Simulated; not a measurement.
## Calculated gradients and hyperfine constants around a point defect for AlH3 with an H vacancy

Defect: an H vacancy, neutral cell, 31 atoms; a supercell of AlH3 (space group R-3c) built from a structure deposited in the COD, with the ions relaxed around the defect (PBE).

```yaml
crystal:
  lattice:
    - [-4.43090, -2.55818, 3.92480]
    - [4.43090, -2.55818, 3.92480]
    - [0.00000, 5.11636, 3.92480]
  atoms:
    - { symbol: Al, position: [0.99970, 0.00022, 0.99963] }
    - { symbol: Al, position: [0.50084, 0.49937, 0.99441] }
    - { symbol: Al, position: [0.49911, 0.99997, 0.50157] }
    - { symbol: Al, position: [0.00074, 0.50028, 0.50078] }
    - { symbol: Al, position: [0.50063, 0.49916, 0.50559] }
    - { symbol: Al, position: [0.99978, 0.00030, 0.50037] }
    - { symbol: Al, position: [0.00003, 0.50089, 0.99843] }
    - { symbol: Al, position: [0.49972, 0.99926, 0.99922] }
    - { symbol: H, position: [0.93210, 0.06790, 0.75000] }
    - { symbol: H, position: [0.93477, 0.56662, 0.24967] }
    - { symbol: H, position: [0.43338, 0.06523, 0.25033] }
    - { symbol: H, position: [0.75091, 0.43385, 0.57155] }
    - { symbol: H, position: [0.24929, 0.93262, 0.56809] }
    - { symbol: H, position: [0.25099, 0.43282, 0.06005] }
    - { symbol: H, position: [0.74973, 0.93148, 0.06648] }
    - { symbol: H, position: [0.56718, 0.74901, 0.43995] }
    - { symbol: H, position: [0.06852, 0.25027, 0.43352] }
    - { symbol: H, position: [0.06738, 0.75071, 0.93191] }
    - { symbol: H, position: [0.56615, 0.24909, 0.92845] }
    - { symbol: H, position: [0.56233, 0.43767, 0.25000] }
    - { symbol: H, position: [0.06638, 0.93362, 0.25000] }
    - { symbol: H, position: [0.07003, 0.43263, 0.74980] }
    - { symbol: H, position: [0.56737, 0.92997, 0.75020] }
    - { symbol: H, position: [0.25089, 0.57043, 0.44195] }
    - { symbol: H, position: [0.74936, 0.06709, 0.43402] }
    - { symbol: H, position: [0.75010, 0.56825, 0.92717] }
    - { symbol: H, position: [0.24976, 0.06740, 0.93278] }
    - { symbol: H, position: [0.43175, 0.24990, 0.57283] }
    - { symbol: H, position: [0.93260, 0.75024, 0.56722] }
    - { symbol: H, position: [0.93291, 0.25064, 0.06598] }
    - { symbol: H, position: [0.42957, 0.74911, 0.05805] }
```

Atoms are numbered from 1 in the order listed; like atoms form one site, named after its first atom.

The vacancy sits at fractional position (0.4360, 0.5640, 0.7500).

The numbers come from a DFT calculation (PBE, plane waves and PAW, scalar-relativistic, collinear spin, 420 eV cutoff, Γ-centred 3×3×3 k-points, Fermi–Dirac smearing 0.01 eV). Start moments as typed (μB): 0 0.5 0 0 0.5 0 0 0 0 0 0 0 0 0 0 0 0 0 0 0 0 0 0 0 0 0 0 0 0 0 0 by atom.

Conventions: |V_zz| ≥ |V_yy| ≥ |V_xx|, η = (V_xx − V_yy)/V_zz, C_Q = eQV_zz/h.

Moments used: Q(27Al) = 146.6 mb; Q(2H) = 2.858 mb.

A_iso = (2μ₀/3) g_e μB g_N μN ρ_s(0)/(2S h), the Fermi-contact part, from the all-electron spin density at the nucleus; none is given for heavy atoms that carry spin.

The last gradient column comes from a run on the pure host: its own cell of 8 atoms at the same lattice, PBE, 9×9×9 k-points, ions relaxed with PBE. Small differences can come from the two k-meshes.

**Question.** What gradients do the nuclei at and around the defect feel?

**Answer.** The cell carries 1 unpaired electron (S = 1/2).

```csv
site,atoms alike,distance (Å),V_zz (10²¹ V/m²),η,C_Q (MHz),V_zz (η) in the pure host,m (μB),A_iso (MHz)
Al2,2,1.68,1.45,0.04,5.12,0.008 (0.00),0.02,300.4 (27Al)
H24,2,2.37,1.27,0.17,0.088,1.25 (0.17),0.01,26.9 (1H)
H26,2,2.38,1.20,0.18,0.083,1.25 (0.17),0.01,23.9 (1H)
H14,2,2.41,1.28,0.15,0.089,1.25 (0.17),0.01,29.5 (1H)
H12,2,2.41,1.23,0.18,0.085,1.25 (0.17),0.01,26.1 (1H)
H22,2,2.55,1.26,0.18,0.087,1.25 (0.17),0.01,15.5 (1H)
Al3,2,3.19,0.068,0.75,0.241,0.008 (0.00),0.00,64.3 (27Al)
Al1,2,4.19,0.032,0.49,0.115,0.008 (0.00),0.00,26.4 (27Al)
H21,1,4.60,1.26,0.16,0.087,1.25 (0.17),0.00,3.9 (1H)
```

The nearest sites are listed, then the nearest (where missing) and the farthest of each element, and those where the tensor moves most or the moment is largest: 9 of 17 sites, with |V_zz| up to 1.26 on the others.

Against the pure host, among the host's own atoms, the gradient tensor moves most on Al2 at 1.68 Å, by 1.45 along its most changed direction (V_zz from 0.008 to 1.45); on H21, the farthest listed (4.60 Å), it moves by 0.01.

Away from the defect V_zz changes steadily on Al from 1.45 at 1.68 Å to 0.032 at 4.19 Å.

The defect repeats with the cell of 31 atoms, so it feels its images. H21 lies about as near to a second image as to the first, so V_zz and η there (zeros too) aren't those beside a lone defect. The relaxation keeps the symmetry of the vacancy's site, so distortions that break it, Jahn–Teller ones too, aren't explored. The gap on the mesh is only 0.24 eV, so the electronic state itself may be unsound. With a gap of 0.2 eV on this mesh, small gradients can still move by 0.1 × 10²¹ V/m² or more as the k-mesh gets denser. Semilocal functionals spread defect spins too far and underestimate core polarisation.

Of two timed runs behind this (inputs of 8 to 31 atoms), the shorter took 25 s of wall time and the longer 96 s, on one thread of Arm Neoverse N1 or Arm Neoverse V1. Launch command of the longer: `dft run input.yaml --threads 1 --pin off --max-ram 2560MiB --backend cpu --events-out ev --progress --plain --runs-dir out`. The machines were shared, and the program was a development build.
